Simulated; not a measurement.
## How BeCo stores the work of compression

Computed with DFT PBE, scalar-relativistic, plane waves, PAW. Settings: 420 eV cutoff, 16×16×16 k-mesh, Gaussian smearing of 0.10 eV, collinear spin.

Reference structure (relaxed):

```xyz
2
Lattice="2.5928 0.0000 0.0000 0.0000 2.5928 0.0000 0.0000 0.0000 2.5928" Properties=species:S:1:pos:R:3 pbc="T T T"
Be    0.0000    0.0000    0.0000
Co    1.2964    1.2964    1.2964
```

Cell and atoms were relaxed at each target pressure within the start's symmetry (Pm-3m), at zero temperature; other phases can be more stable under pressure. H = E + PV with P the target; E is the free energy at the smearing used, whose derivative the pressure is, per atom and counted from zero pressure. The mesh named is that at zero pressure; some other pressures ran on another.

```csv
P (GPa),V (Å³/atom),E − E0 (meV),H − H0 (meV)
0,8.715,0.0,0.0
1,8.673,0.1,54.3
4,8.548,2.1,215.5
12,8.258,16.4,634.9
25,7.871,60.4,1288.6
50,7.313,188.4,2470.6
90,6.697,452.4,4214.5
```

Question: Thermodynamics gives dH/dP = V along a relaxed path. Integrate V over P by the trapezoid rule and compare with the computed enthalpies.

Answer: With 1 eV/Å³ = 160.22 GPa, each step adds the mean volume times ΔP / 160.22:
| P (GPa) | ∫V dP (meV) | H − H0 (meV) | difference (meV) |
| --- | --- | --- | --- |
| 1 | 54.3 | 54.3 | 0.0 |
| 4 | 215.5 | 215.5 | 0.0 |
| 12 | 635.1 | 634.9 | 0.2 |
| 25 | 1289.4 | 1288.6 | 0.8 |
| 50 | 2474.0 | 2470.6 | 3.4 |
| 90 | 4222.9 | 4214.5 | 8.4 |

V(P) curves upward, so the trapezoid rule runs high; integrating a smooth curve through the same points puts that excess at about 8.4 meV at 90 GPa, against the 8.4 meV found.

Question: At 90 GPa, how much of the enthalpy change is stored energy and how much is the PV term?

Answer: E rises by 452 meV/atom and PV is 90 × 6.697 / 160.22 = 3762 meV/atom, so PV makes 89 % of ΔH. So between rival structures at high pressure a small difference in volume can outweigh the difference in energy: 1 % of this volume is worth 37.6 meV/atom at this pressure.

Question: What bulk modulus do the lowest pressures give?

Answer: From the pressures that the runs reached, -1.00 GPa (8.761 Å³) and 1.01 GPa (8.673 Å³), B = −ΔP/Δln V = 2.01 / 0.0101 = 199 GPa, a mean over that range.

Run times: 8 of the runs behind this (inputs of 2 atoms) took 18 to 42 s of wall time each (median 34 s), on one thread of Arm Neoverse V1 (where recorded). Among them: PBE cell relaxation, 33 s. Launch command of the longest: `dft run input.yaml --threads 1 --pin off --max-ram 1331MiB --backend cpu --events-out ev --progress --plain --runs-dir out`. Some hosts were shared with other jobs. The program was a development build.
